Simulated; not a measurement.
Take a crystal in which Mg has been replaced by Cd on all its sites, with the cell rescaled by a rough guess (in some cases also distorted within its space group) and nothing relaxed:

```yaml
crystal:
  lattice:
    - [4.50908, -2.59081, 0.00000]
    - [4.50908, 2.59081, 0.00000]
    - [-2.47244, 0.00000, 4.98345]
  atoms:
    - { symbol: Cd, position: [0.65938, 0.34062, 0.00000] }
    - { symbol: Cd, position: [0.83281, 0.83325, 0.49527] }
    - { symbol: Cd, position: [0.16675, 0.16719, 0.50473] }
    - { symbol: Ga, position: [0.33258, 0.99192, 0.98730] }
    - { symbol: Ga, position: [0.00808, 0.66742, 0.01270] }
    - { symbol: Ga, position: [0.50041, 0.49959, 0.50000] }
```

The calculation used DFT PBE, scalar-relativistic, plane waves, PAW.

Plane waves to 420 eV, a k mesh through Γ of 8×8×8 on the computed 6-atom cell and Gaussian smearing (0.10 eV); no spin polarisation.

Question: Will this cell want to expand or contract, and how hard?

Answer: The pressure is 5.8 GPa (positive in compression), so the cell would expand.

Question: Is it a metal on this mesh?

Answer: Yes, a band crosses the Fermi level.

Question: What is its energy against the elements in their standard states?

Answer: +0.102 eV/atom at this unrelaxed geometry, with the elements in the same functional.

Time and hardware: 3 timed runs behind this (inputs of 2 to 6 atoms) took 11 to 83 s of wall time each, on one thread (processor not recorded). Among them: PBE single point, 83 s. The program was a development build.
